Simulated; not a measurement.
Crystal: Nb3Au.

```
CELL_PARAMETERS angstrom
5.21500 0.00000 0.00000
0.00000 5.21500 0.00000
0.00000 0.00000 5.21500
ATOMIC_POSITIONS crystal
Au 0.50000 0.50000 0.50000
Au 0.00000 0.00000 0.00000
Nb 0.00000 0.50000 0.25000
Nb 0.00000 0.50000 0.75000
Nb 0.50000 0.25000 0.00000
Nb 0.75000 0.00000 0.50000
Nb 0.50000 0.75000 0.00000
Nb 0.25000 0.00000 0.50000
```

- Program: an electronic-structure code
- Task: single point
- Functional: PBE
- Potentials or basis: built-in PAW
- Cutoff: 420 eV (not typed: the program's choice for these potentials)
- k mesh: 5 × 5 × 5
- Occupations: fermi-dirac, width 0.05 eV
- Spin: no spin polarisation

On this cell: pressure 2.6 GPa; largest force zero by symmetry; band gap on the k mesh none (metal or under the smearing width).

The same run follows on a disturbed copy (atoms moved at random, drawn with an rms of 0.05 Å):

```
CELL_PARAMETERS angstrom
5.21500 0.00000 0.00000
0.00000 5.21500 0.00000
0.00000 0.00000 5.21500
ATOMIC_POSITIONS crystal
Au 0.49465 0.50225 0.49394
Au 0.99785 0.00243 0.99379
Nb 0.00169 0.50504 0.24060
Nb 0.00734 0.49176 0.74278
Nb 0.50343 0.24737 0.01591
Nb 0.74076 0.00427 0.50261
Nb 0.49987 0.75484 0.00398
Nb 0.24776 0.99606 0.49584
```

Problem. What changes?

Solution. The energy (extrapolated to zero smearing) moves by +8.9 meV/atom; pressure 3.0 GPa; largest force 0.645 eV/Å; band gap on the k mesh none (metal or under the smearing width).

Forces in eV/Å, atoms in the order of the input:
```
Au   0.352 -0.059  0.537
Au   0.090 -0.152  0.119
Nb  -0.228  0.006  0.186
Nb  -0.281  0.196  0.084
Nb  -0.184  0.293 -0.493
Nb   0.424 -0.111 -0.071
Nb   0.045 -0.336 -0.394
Nb  -0.219  0.162  0.032
```

Stress tensor (GPa, compression positive):
```
 2.97 -0.47 -0.02
-0.47  3.35 -0.03
-0.02 -0.03  2.65
```

Of two timed runs behind this (PBE single point; inputs of 8 atoms), the shorter needed 4 s of wall time and the longer 21 s, on 4 threads of Arm Neoverse N1. Launch command: `dft run input.yaml --threads 4 --pin off --max-ram 11264MiB --backend cpu --events-out ev --progress --plain --runs-dir out`. The hosts were shared, and the program was a development build.
